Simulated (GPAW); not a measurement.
Runs of GPAW 26.7.0 on HfC. The structure is cubic, space group Fm-3m (No. 225). The conventional cell has a = 4.650 Å, b = 4.650 Å, c = 4.650 Å, α = 90.00°, β = 90.00°, γ = 90.00°. Hf (site symmetry m-3m) has 6 C at 2.33 Å as nearest neighbours. C (site symmetry m-3m) is surrounded by 6 Hf at 2.33 Å. 

```csv
task,level,potentials or basis,spin,cell,k mesh,optimizer,fmax,max steps,convergence,eigensolver,gap on the mesh (eV),pressure (GPa),relaxed volume (Å³/atom)
relaxation of cell and atoms,revPBE,"the program's PAW data sets (release 1.2.1) made for this functional, pw",off,relaxed,10 × 10 × 10,FIRE,0.01 eV/Å,100,density=1e-05 forces=0.0001,-,none,0.1,(a)
relaxation of cell and atoms,BLYP,"PAW data sets generated in the run's folder for this functional, pw",off,relaxed,10 × 10 × 10,LBFGS,0.02 eV/Å,60,density=1e-05 forces=0.0001,davidson,none,0.1,12.96
band structure,r2SCAN,"GPAW PAW data sets (gpaw-data 1.2.1), pw",off,as given,10 × 10 × 10,-,-,-,-,-,-,-0.2,-
band structure,BLYP,"PAW data sets generated in the run's folder for this functional, pw",off,as given,10 × 10 × 10,-,-,-,-,davidson,-,7.5,-
band structure,r2SCAN,"GPAW PAW data sets (gpaw-data 1.2.1), pw","SOC, no magnetisation",as given,7 × 7 × 7,-,-,-,-,-,-,-0.2,-
```

Alike in all rows: cutoff (eV) 800; smearing fermi-dirac 0.05 eV.

**Question.** Fill in the values left out.

**Answer.** (a) 12.80.

Caveats: the real-space grid changes only in steps as the cell moves (some runs); the PAW data sets were made with another functional, which shifts forces and pressure a little (some runs); spin-orbit coupling is left out, which moves the levels of the heavy elements (some runs); spin-orbit coupling was added after a scalar SCF, so levels and gaps hold it while energy, forces, pressure and moments don't (some runs); this program's spin-orbit splittings come out too wide for heavy elements (some runs).

A k mesh can miss the band edges, and rows without SOC leave out spin-orbit coupling on Hf.

A gap of «none» marks a metal or a gap under the smearing width.

Runs at the PBE level aren't shown here.

Wall times with 2 atoms in the input: BLYP band structure, 41 s; BLYP cell relaxation, 48 s; r2SCAN band structure (2 runs), 58 s to 1.8 min each; revPBE cell relaxation, 2.9 min. They ran on one thread of Intel Xeon Platinum 8488C (Sapphire Rapids). This isn't a like-for-like benchmark. The hosts were shared, so the times are rough.
